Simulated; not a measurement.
# Point defect: B interstitial in MgO

These are results of DFT PBE, scalar-relativistic, plane waves, PAW, not measurements. Settings: 420 eV cutoff, 2×2×2 k-mesh, shifted by half a step, Gaussian smearing of 0.01 eV, collinear spin in charge 0, +2 alone.

Host crystal, relaxed:

```
Mg O
1.0
     0.00000    2.12679    2.12679
     2.12679    0.00000    2.12679
     2.12679    2.12679    0.00000
Mg O
1 1
Direct
  0.00000 0.00000 0.00000
  0.50000 0.50000 0.50000
```

Supercell of 32 atoms, rows in host cell vectors: 1 -3 1; 1 1 1; -3 1 1. Atoms relax at the host's cell from a start displaced at random by 0.06 Å near the defect, so other minima may exist. The cell is small, so energies carry finite-size errors of tenths of an eV. The host's Kohn–Sham gap is 4.46 eV.

Defect: B interstitial, charge 0.

Command:

```bash
dft run input.yaml --threads 4 --pin off --max-ram 10240MiB --backend cpu --events-out ev --progress --plain --runs-dir out
```

The input:

```yaml
crystal:
  lattice:
    - [-4.2535896556, 4.2535896556, -4.2535896556]
    - [4.2535896556, 4.2535896556, 4.2535896556]
    - [4.2535896556, -4.2535896556, -4.2535896556]
  atoms:
    - { symbol: Mg, position: [0.25, 0.75, 0.0] }
    - { symbol: Mg, position: [0.0017606257, 0.0030112914, -0.0059376502], spin: 0.111 }
    - { symbol: Mg, position: [0.5, 0.75, 0.75] }
    - { symbol: Mg, position: [0.7509483824, 0.2437844198, -0.0059057415], spin: 0.111 }
    - { symbol: Mg, position: [0.25, 0.0, 0.75] }
    - { symbol: Mg, position: [0.5, 0.5, 0.0] }
    - { symbol: Mg, position: [0.0067618084, 0.2490033567, 0.745236506], spin: 0.111 }
    - { symbol: Mg, position: [0.75, 0.75, 0.5] }
    - { symbol: Mg, position: [0.5, 0.0, 0.5] }
    - { symbol: Mg, position: [0.75, 0.5, 0.75] }
    - { symbol: Mg, position: [0.0, 0.75, 0.25] }
    - { symbol: Mg, position: [0.25, 0.25, 0.5] }
    - { symbol: Mg, position: [0.0, 0.5, 0.5] }
    - { symbol: Mg, position: [0.75, 0.0, 0.25] }
    - { symbol: Mg, position: [0.5, 0.25, 0.25] }
    - { symbol: Mg, position: [0.2414461923, 0.4924743696, 0.2379417448], spin: 0.111 }
    - { symbol: O, position: [0.25, 0.5, 0.75] }
    - { symbol: O, position: [0.0, 0.75, 0.75] }
    - { symbol: O, position: [0.5, 0.5, 0.5] }
    - { symbol: O, position: [0.7614524995, -0.0081102367, 0.7466286931], spin: 0.111 }
    - { symbol: O, position: [0.25, 0.75, 0.5] }
    - { symbol: O, position: [0.5, 0.25, 0.75] }
    - { symbol: O, position: [0.0, 0.0, 0.5] }
    - { symbol: O, position: [0.75, 0.5, 0.25] }
    - { symbol: O, position: [0.5, 0.75, 0.25] }
    - { symbol: O, position: [0.75, 0.25, 0.5] }
    - { symbol: O, position: [-0.004750103, 0.4977842897, -0.0010725237], spin: 0.111 }
    - { symbol: O, position: [0.25, 0.0, 0.25] }
    - { symbol: O, position: [0.0089922088, 0.2632862945, 0.2537382314], spin: 0.111 }
    - { symbol: O, position: [0.75, 0.75, 0.0] }
    - { symbol: O, position: [0.5, 0.0, 0.0] }
    - { symbol: O, position: [0.2651927082, 0.2448178483, 0.0015860073], spin: 0.111 }
    - { symbol: B, position: [0.0006428521, 0.2462176013, -0.0172823453], spin: 0.111 }
  host:
    lattice:
      - [0.0, 2.1267948278, 2.1267948278]
      - [2.1267948278, 0.0, 2.1267948278]
      - [2.1267948278, 2.1267948278, 0.0]
    atoms:
      - { symbol: Mg, position: [0.0, 0.0, 0.0] }
      - { symbol: O, position: [0.5, 0.5, 0.5] }
basis:
  ecutwfc: 420
  xc_grid: 2
kpoints:
  mp_grid: { grid: [2, 2, 2], shift: [0.5, 0.5, 0.5] }
hamiltonian:
  xc: pbe
scf:
  occupations: { method: gaussian, width: 0.01 }
output:
  forces: true
  stress: false
  eigenvalues: true
  populations: true
  charged_corrections:
    defect_position: [0.0, 0.25, 0.0]
    epsilon: [[11.1915, 0.0, 0.0], [0.0, 11.1915, 0.0], [0.0, 0.0, 11.1915]]
  write_density: true
  write_potential: true
  elf: true
  volumetric_format: npy
magnetization:
  spin_polarized: true
relax:
  adjacent_minimum: "off"
  f_tol: 0.025
  max_steps: 45
```

From the output:

```
Warning: RAYON_NUM_THREADS=4 ignored (pool sized by the plan → 4); use --threads N
Crystal: 33 atoms, lattice volume = 307.841 Å³
Basis set: ecut = 420 eV, 6051 PW (Γ), exchange–correlation on 100×100×100 points (8 copies of the dense FFT grid, shifted against one another)
Bands: 163, of which v1, the nominal top of the filled ones, is band 130 counted from 1 (129 counted from 0)
Symmetry: 1 space group operations
Space group: P1 (ITA 1), of the structure as read, at distance tolerance 6.8e-5 Å
k-points: 4 of 8 (time reversal used)
relax step   1: F+E_penalty+E_count = -40045.72192404 eV  Δ(F+E_penalty+E_count) = +0.000e0 eV  max|allowed force component| = 4.839e0 eV/Å  Δτ_max = 0.0000 Å
relax step   2: F+E_penalty+E_count = -40048.75591218 eV  Δ(F+E_penalty+E_count) = -3.034e0 eV  max|allowed force component| = 3.152e0 eV/Å  Δτ_max = 0.1345 Å
relax step   3: F+E_penalty+E_count = -40051.17616573 eV  Δ(F+E_penalty+E_count) = -2.420e0 eV  max|allowed force component| = 1.664e0 eV/Å  Δτ_max = 0.1982 Å
relax step   4: F+E_penalty+E_count = -40052.05725188 eV  Δ(F+E_penalty+E_count) = -8.811e-1 eV  max|allowed force component| = 1.147e0 eV/Å  Δτ_max = 0.2000 Å
relax step   5: F+E_penalty+E_count = -40052.24226793 eV  Δ(F+E_penalty+E_count) = -1.850e-1 eV  max|allowed force component| = 1.394e0 eV/Å  Δτ_max = 0.1950 Å
relax step   6: F+E_penalty+E_count = -40052.44166495 eV  Δ(F+E_penalty+E_count) = -1.994e-1 eV  max|allowed force component| = 9.124e-1 eV/Å  Δτ_max = 0.2000 Å
relax step   7: F+E_penalty+E_count = -40052.71247465 eV  Δ(F+E_penalty+E_count) = -2.708e-1 eV  max|allowed force component| = 1.274e0 eV/Å  Δτ_max = 0.2000 Å
relax step   8: F+E_penalty+E_count = -40053.02056544 eV  Δ(F+E_penalty+E_count) = -3.081e-1 eV  max|allowed force component| = 1.230e0 eV/Å  Δτ_max = 0.1949 Å
relax step   9: F+E_penalty+E_count = -40053.32924216 eV  Δ(F+E_penalty+E_count) = -3.087e-1 eV  max|allowed force component| = 9.837e-1 eV/Å  Δτ_max = 0.1950 Å
relax step  10: F+E_penalty+E_count = -40053.72974633 eV  Δ(F+E_penalty+E_count) = -4.005e-1 eV  max|allowed force component| = 4.918e-1 eV/Å  Δτ_max = 0.2000 Å
relax step  11: F+E_penalty+E_count = -40054.05177987 eV  Δ(F+E_penalty+E_count) = -3.220e-1 eV  max|allowed force component| = 3.551e-1 eV/Å  Δτ_max = 0.2000 Å
relax step  12: F+E_penalty+E_count = -40053.88412217 eV  Δ(F+E_penalty+E_count) = +1.677e-1 eV  max|allowed force component| = 3.387e0 eV/Å  Δτ_max = 0.1919 Å
relax step  13: F+E_penalty+E_count = -40054.19110560 eV  Δ(F+E_penalty+E_count) = -1.393e-1 eV  max|allowed force component| = 6.837e-1 eV/Å  Δτ_max = 0.0946 Å
relax step  14: F+E_penalty+E_count = -40054.27827577 eV  Δ(F+E_penalty+E_count) = -8.717e-2 eV  max|allowed force component| = 7.139e-1 eV/Å  Δτ_max = 0.1000 Å
relax step  15: F+E_penalty+E_count = -40054.36507463 eV  Δ(F+E_penalty+E_count) = -8.680e-2 eV  max|allowed force component| = 8.809e-1 eV/Å  Δτ_max = 0.1462 Å
relax step  16: F+E_penalty+E_count = -40054.43865433 eV  Δ(F+E_penalty+E_count) = -7.358e-2 eV  max|allowed force component| = 3.298e-1 eV/Å  Δτ_max = 0.1537 Å
relax step  17: F+E_penalty+E_count = -40054.09399452 eV  Δ(F+E_penalty+E_count) = +3.447e-1 eV  max|allowed force component| = 1.368e0 eV/Å  Δτ_max = 0.1381 Å
relax step  18: F+E_penalty+E_count = -40054.44826593 eV  Δ(F+E_penalty+E_count) = -9.612e-3 eV  max|allowed force component| = 1.716e-1 eV/Å  Δτ_max = 0.0308 Å
relax step  19: F+E_penalty+E_count = -40054.44738175 eV  Δ(F+E_penalty+E_count) = +8.842e-4 eV  max|allowed force component| = 2.074e-1 eV/Å  Δτ_max = 0.0245 Å
relax step  20: F+E_penalty+E_count = -40054.45049879 eV  Δ(F+E_penalty+E_count) = -2.233e-3 eV  max|allowed force component| = 1.035e-1 eV/Å  Δτ_max = 0.0123 Å
relax step  21: F+E_penalty+E_count = -40054.45128198 eV  Δ(F+E_penalty+E_count) = -7.832e-4 eV  max|allowed force component| = 2.975e-2 eV/Å  Δτ_max = 0.0055 Å
relax step  22: F+E_penalty+E_count = -40054.45138899 eV  Δ(F+E_penalty+E_count) = -1.070e-4 eV  max|allowed force component| = 1.341e-2 eV/Å  Δτ_max = 0.0013 Å
SCF converged after 6 iterations
Free energy (F): -40054.451389 eV
E sigma→0 (E₀):  -40054.451389 eV
Fermi energy:    11.757821 eV
```

The relaxation gained 8.73 eV in 22 steps. The run took 5 min on 4 threads of Intel(R) Xeon(R) Platinum 8488C (Sapphire Rapids) (shared host), peak memory 1.4 GiB.